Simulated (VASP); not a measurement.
# H4NF (P6_3mc) in VASP: further runs

Aim: see how the results for H4NF move with the level of theory and the settings. Levels: PBE, r2SCAN. Tasks: electric field gradients.

Program: VASP 6.6.1. These are calculated values, not measurements. Logs are shortened: lines on timing, memory, paths and dates and some standing lists are left out, and cuts for length are marked.

## 1. The crystal as given

It takes space group P6_3mc (No. 186, hexagonal). Conventional cell: a = 4.436 Å, b = 4.436 Å, c = 7.158 Å, α = 90.00°, β = 90.00°, γ = 120.00°. Around H (site symmetry 3m) lie 1 N at 1.02 Å. Around H (site symmetry m) lie 1 N at 1.02 Å. N (site symmetry 3m) has 4 H at 1.02 Å as nearest neighbours. F (site symmetry 3m) is surrounded by 4 H at 1.65 to 1.70 Å.

## 2. Electric field gradients, PBE

Contents of INCAR:

```
  ALGO = Normal
  EDIFF = 1E-8
  ENCUT = 520
  GGA = PE
  ISIF = 2
  ISMEAR = -1
  LASPH = True
  LCHARG = False
  LEFG = True
  LREAL = False
  LWAVE = False
  NBANDS = 28
  NELM = 100
  PREC = Accurate
  SIGMA = 0.02
```

Contents of KPOINTS:

```
k-points
0
Gamma
  5 5 3
```

Contents of POSCAR:

```
H4NF
1.0
    4.4360000000      0.0000000000      0.0000000000
   -2.2180000000      3.8416886912      0.0000000000
    0.0000000000      0.0000000000      7.1580000000
H N F
8 2 2
Direct
    0.3333333333      0.6666666667      0.2308000000
    0.6666666667      0.3333333333      0.7308000000
    0.4583000000      0.5417000000      0.4214000000
    0.9166000000      0.4583000000      0.9214000000
    0.4583000000      0.9166000000      0.4214000000
    0.5417000000      0.4583000000      0.9214000000
    0.0834000000      0.5417000000      0.4214000000
    0.5417000000      0.0834000000      0.9214000000
    0.3333333333      0.6666666667      0.3735000000
    0.6666666667      0.3333333333      0.8735000000
    0.3333333333      0.6666666667      0.0000000000
    0.6666666667      0.3333333333      0.5000000000
```

Potentials or basis: VASP PAW PBE potentials, release 64 (H, N, F).

The run is started by

```sh
> cat potpaw_PBE.64/H/POTCAR potpaw_PBE.64/N/POTCAR potpaw_PBE.64/F/POTCAR > POTCAR
> mpirun -np 1 vasp_std > vasp.out
```

OUTCAR:

```text
EDIFF = 1E-8
   ENCUT = 520
   GGA = PE
   ISIF = 2
   ISMEAR = -1
   LASPH = True
   LREAL = False
   NELM = 100
   PREC = Accurate

 ion  position               nearest neighbor table
   1  0.333  0.667  0.231-   9 1.02
   2  0.667  0.333  0.731-  10 1.02
   3  0.458  0.542  0.421-   9 1.02
   4  0.917  0.458  0.921-  10 1.02
   5  0.458  0.917  0.421-   9 1.02
   6  0.542  0.458  0.921-  10 1.02
   7  0.083  0.542  0.421-   9 1.02
   8  0.542  0.083  0.921-  10 1.02
   9  0.333  0.667  0.373-   7 1.02   5 1.02   3 1.02   1 1.02
  10  0.667  0.333  0.873-   4 1.02   8 1.02   6 1.02   2 1.02
  11  0.333  0.667  0.000-
  12  0.667  0.333  0.500-

  LATTYP: Found a hexagonal cell.
 ALAT       =     4.4360000000
 C/A-ratio  =     1.6136158702

  Lattice vectors:

 A1 = (   4.4360000000,   0.0000000000,   0.0000000000)
 A2 = (  -2.2180000000,   3.8416886912,   0.0000000000)
 A3 = (   0.0000000000,   0.0000000000,   7.1580000000)

Analysis of symmetry for initial positions (statically):
=====================================================================
 Subroutine PRICEL returns:
 Original cell was already a primitive cell.

 Routine SETGRP: Setting up the symmetry group for a
 hexagonal supercell.

 Subroutine GETGRP returns: Found 12 space group operations
 (whereof  6 operations were pure point group operations)
 out of a pool of 24 trial point group operations.

The static configuration has the point symmetry C_3v.
 The point group associated with its full space group is C_6v.

Analysis of symmetry for dynamics (positions and initial velocities):
=====================================================================
 Subroutine PRICEL returns:
 Original cell was already a primitive cell.

 Routine SETGRP: Setting up the symmetry group for a
 hexagonal supercell.

 Subroutine GETGRP returns: Found 12 space group operations
 (whereof  6 operations were pure point group operations)
 out of a pool of 24 trial point group operations.

The dynamic configuration has the point symmetry C_3v.
 The point group associated with its full space group is C_6v.

 Subroutine INISYM returns: Found 12 space group operations
[... 480 lines left out ...]
  energy-cutoff  :      520.00
  volume of cell :      121.98
      direct lattice vectors                 reciprocal lattice vectors
     4.436000000  0.000000000  0.000000000     0.225428314  0.130151098  0.000000000
    -2.218000000  3.841688691  0.000000000     0.000000000  0.260302195  0.000000000
     0.000000000  0.000000000  7.158000000     0.000000000  0.000000000  0.139703828

 POSITION                                       TOTAL-FORCE (eV/Angst)
 -----------------------------------------------------------------------------------
     -0.00000      2.56113      1.65207         0.000000      0.000000     -1.154021
      2.21800      1.28056      5.23107         0.000000      0.000000     -1.154021
      0.83153      2.08104      3.01638         0.941892     -0.543802      0.373188
      3.04953      1.76065      6.59538         0.941892      0.543802      0.373188
      0.00000      3.52129      3.01638         0.000000      1.087603      0.373188
      1.38647      1.76065      6.59538        -0.941892      0.543802      0.373188
     -0.83153      2.08104      3.01638        -0.941892     -0.543802      0.373188
      2.21800      0.32040      6.59538         0.000000     -1.087603      0.373188
     -0.00000      2.56113      2.67351         0.000000      0.000000      0.110349
      2.21800      1.28056      6.25251         0.000000      0.000000      0.110349
     -0.00000      2.56113      0.00000         0.000000      0.000000     -0.075892
      2.21800      1.28056      3.57900         0.000000      0.000000     -0.075892
 -----------------------------------------------------------------------------------
    total drift:                                0.000000     -0.000000      0.000686

  FREE ENERGIE OF THE ION-ELECTRON SYSTEM (eV)
  ---------------------------------------------------
  free  energy   TOTEN  =       -58.4831787861 eV

  energy  without entropy=      -58.4831787861  energy(sigma->0) =      -58.48317879

 Electric field gradients (V/A^2)
---------------------------------------------------------------------
 ion       V_xx      V_yy      V_zz      V_xy      V_xz      V_yz
---------------------------------------------------------------------
   1     -14.317   -14.318    28.635    -0.001     0.000    -0.000
   2     -14.317   -14.318    28.635    -0.001    -0.000     0.000
   3      14.699    -4.927    -9.772   -16.996    12.134    -7.005
   4      14.699    -4.927    -9.772    16.993    12.134     7.006
   5     -14.737    24.509    -9.772    -0.002     0.000    14.011
   6      14.699    -4.927    -9.772   -16.996   -12.134     7.005
   7      14.699    -4.927    -9.772    16.993   -12.134    -7.006
   8     -14.737    24.509    -9.772    -0.002    -0.000   -14.011
   9       0.886     0.888    -1.774     0.001    -0.000     0.000
  10       0.886     0.888    -1.774     0.001     0.000    -0.000
  11      -0.441    -0.434     0.875     0.006     0.000    -0.000
  12      -0.441    -0.434     0.875     0.006    -0.000     0.000
---------------------------------------------------------------------

 Electric field gradients after diagonalization (V/A^2)
 (convention: |V_zz| > |V_xx| > |V_yy|)
----------------------------------------------------------------------
 ion       V_xx      V_yy      V_zz     asymmetry (V_yy - V_xx)/ V_zz
----------------------------------------------------------------------
   1     -14.319   -14.316    28.635       0.000
   2     -14.319   -14.316    28.635       0.000
   3     -14.769   -14.740    29.509       0.001
   4     -14.769   -14.737    29.507       0.001
   5     -14.769   -14.737    29.507       0.001
   6     -14.769   -14.740    29.509       0.001
   7     -14.769   -14.737    29.507       0.001
   8     -14.769   -14.737    29.507       0.001
   9       0.889     0.885    -1.774       0.002
  10       0.889     0.885    -1.774       0.002
  11      -0.444    -0.430     0.875       0.016
  12      -0.444    -0.430     0.875       0.016
----------------------------------------------------------------------

           NMR quadrupolar parameters

 Cq : quadrupolar parameter    Cq=e*Q*V_zz/h
 eta: asymmetry parameters     (V_yy - V_xx)/ V_zz
 Q  : nuclear electric quadrupole moment in mb (millibarn)
----------------------------------------------------------------------
 ion       Cq(MHz)       eta       Q (mb)
----------------------------------------------------------------------
   1       0.069       0.000       1.000
   2       0.069       0.000       1.000
   3       0.071       0.001       1.000
   4       0.071       0.001       1.000
   5       0.071       0.001       1.000
   6       0.071       0.001       1.000
   7       0.071       0.001       1.000
   8       0.071       0.001       1.000
   9      -0.004       0.002       1.000
  10      -0.004       0.002       1.000
  11       0.002       0.016       1.000
  12       0.002       0.016       1.000
----------------------------------------------------------------------
```

It took 78 s on 1 thread of AMD EPYC 7R43 (Zen 3), shared host; peak memory 0.19 GiB.

Results:

```yaml
Free_energy: -58.4832 eV
Pressure: 4.2 GPa
Largest_force: 1.154 eV/Å
Band_gap_on_the_k_mesh: 5.96 eV, indirect (least direct gap 6.16 eV)
```

Forces on the atoms (eV/Å):
```
H    0.000  0.000 -1.154
H    0.000  0.000 -1.154
H    0.942 -0.544  0.373
H    0.942  0.544  0.373
H    0.000  1.088  0.373
H   -0.942  0.544  0.373
H   -0.942 -0.544  0.373
H    0.000 -1.088  0.373
N    0.000  0.000  0.110
N    0.000  0.000  0.110
F    0.000  0.000 -0.076
F    0.000  0.000 -0.076
```

Stress tensor (GPa, compression positive):
```
4.03 0.00 0.00
0.00 4.03 0.00
0.00 0.00 4.52
```

Electric field gradients, principal values (V/Å²):
| atom | Vxx | Vyy | Vzz |
| --- | --- | --- | --- |
| 1 H | -14.316 | -14.319 | 28.635 |
| 2 H | -14.316 | -14.319 | 28.635 |
| 3 H | -14.740 | -14.769 | 29.509 |
| 4 H | -14.737 | -14.769 | 29.507 |
| 5 H | -14.737 | -14.769 | 29.507 |
| 6 H | -14.740 | -14.769 | 29.509 |
| 7 H | -14.737 | -14.769 | 29.507 |
| 8 H | -14.737 | -14.769 | 29.507 |
| 9 N | 0.885 | 0.889 | -1.774 |
| 10 N | 0.885 | 0.889 | -1.774 |
| 11 F | -0.430 | -0.444 | 0.875 |
| 12 F | -0.430 | -0.444 | 0.875 |

Caveat: an odd mesh through Γ misses points on the zone boundary, where band edges often lie; forces of over 1 eV/Å show positions far from the minimum, so gaps and moduli don't describe the material at rest. PBE gaps usually lie below the measured ones, often by a third to a half.

[end of part 1 of 2]
